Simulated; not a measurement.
# RuS2: field gradients at two levels of theory

Cell: a computed structure from the Materials Project (it need not be an observed phase), atoms as given.

```cif
data_RuS2
_symmetry_space_group_name_H-M 'Pa-3'
_symmetry_Int_Tables_number 205
_cell_length_a 5.6306
_cell_length_b 5.6306
_cell_length_c 5.6306
_cell_angle_alpha 90.000
_cell_angle_beta 90.000
_cell_angle_gamma 90.000
loop_
_atom_site_label
_atom_site_type_symbol
_atom_site_symmetry_multiplicity
_atom_site_Wyckoff_symbol
_atom_site_fract_x
_atom_site_fract_y
_atom_site_fract_z
Ru Ru 4 a 0.0000 0.5000 0.5000
S S 8 c 0.3882 0.1118 0.8882
```

One atom of each set is listed.

First run. Computed with an electronic-structure code: DFT, PBE, plane waves and PAW, scalar-relativistic, collinear spin, 420 eV cutoff, Γ-centred 5×5×5 k-points, Fermi–Dirac smearing 0.02 eV. Start moments as typed (μB): 2 on each Ru, none on the rest.

```json
{"site": "Ru", "V_zz (10²¹ V/m²)": "-4.71", "η": "0.00"}
{"site": "S", "V_zz (10²¹ V/m²)": "14.59", "η": "0.00"}
```

Second run. The same atoms and settings, except that the functional is PBEsol.

**Question.** Given the first result, estimate the second.

**Answer.** 

```tsv
site	V_zz	η	change of V_zz
Ru	-4.73	0.00	-0.02
S	14.22	0.00	-0.37
```

The largest change of V_zz is on S, from 14.59 to 14.22. In per cent, |V_zz| changes by +1 on Ru, -3 on S (all sites that start above 0.5).

Without spin–orbit coupling (the program notes it for Ru) the gradients can shift by some per cent, and by up to a factor of two, as the program warns. The start moments die out, and the run ends without spin.
For the first run: With these PAW files V_zz is typically within 2 to 3 % of all-electron values, but misses above 10 % occur on Ru.
For the second run: At this cell the principal stresses reach 5 GPa in size with PBEsol, which can matter for small gradients. The largest force is 0.3 eV/Å, so the atoms aren't at the calculated equilibrium and relaxing them would move these values.

Time and hardware: two timed runs behind this (inputs of 12 atoms) took 15 s of wall time each, on one thread of Intel Xeon 6975P-C (Granite Rapids). Launch command: `dft run input.yaml --threads 1 --pin off --max-ram 3072MiB --backend cpu --events-out ev --progress --plain --runs-dir out`. The hosts were shared, and the program was a development build.
